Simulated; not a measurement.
**FeO: the effect of functional**

FeO:

```
Fe O
1.0
    -1.63353    1.63353    2.12425
     1.63353   -1.63353    2.12425
     1.63353    1.63353   -2.12425
Fe O
1 1
Direct
  0.00000 0.00000 0.00000
  0.50000 0.50000 0.00000
```

The cell comes from a database or a generator and needn't be the stable form of this composition.

The cell isn't the ideal one: volume scaled by 1.06.

Alike in all runs:

| Quantity | Value |
| --- | --- |
| Program | unnamed code |
| Task | single point |
| Potentials or basis | all-electron LAPW, scalar-relativistic |
| Basis error allowed | 0.001 eV/atom |
| k mesh | 12 × 12 × 12 |
| Occupations | fermi-dirac, width 0.05 eV |
| Spin | collinear spin, ferromagnetic start |
| Starting moments | [3.0, 0.0] μB |

One run gave: pressure -18.2 GPa; moment 4.00 μB. Which functional did it use?
A. PBEsol
B. r2SCAN
C. LDA

B.

```csv
functional,cutoff,pressure (GPa),moment (μB)
LDA,360 eV (chosen from the basis error),-28.2,4.00
PBEsol,360 eV (chosen from the basis error),-22.4,4.01
r2SCAN,361 eV (chosen from the basis error),-18.2,4.00
```

Caveats: a cell with one magnetic atom can't hold antiferromagnetic order, which such compounds often take.

Wall times with 2 atoms in the input: LDA single point, 10 s; PBEsol single point, 10 s; r2SCAN single point, 1.8 min. They ran on 2 threads of AMD EPYC 9R45 (Zen 5). The times give a sense of scale, and aren't a controlled comparison. The hosts were shared, so the times are rough. The program was a development build.
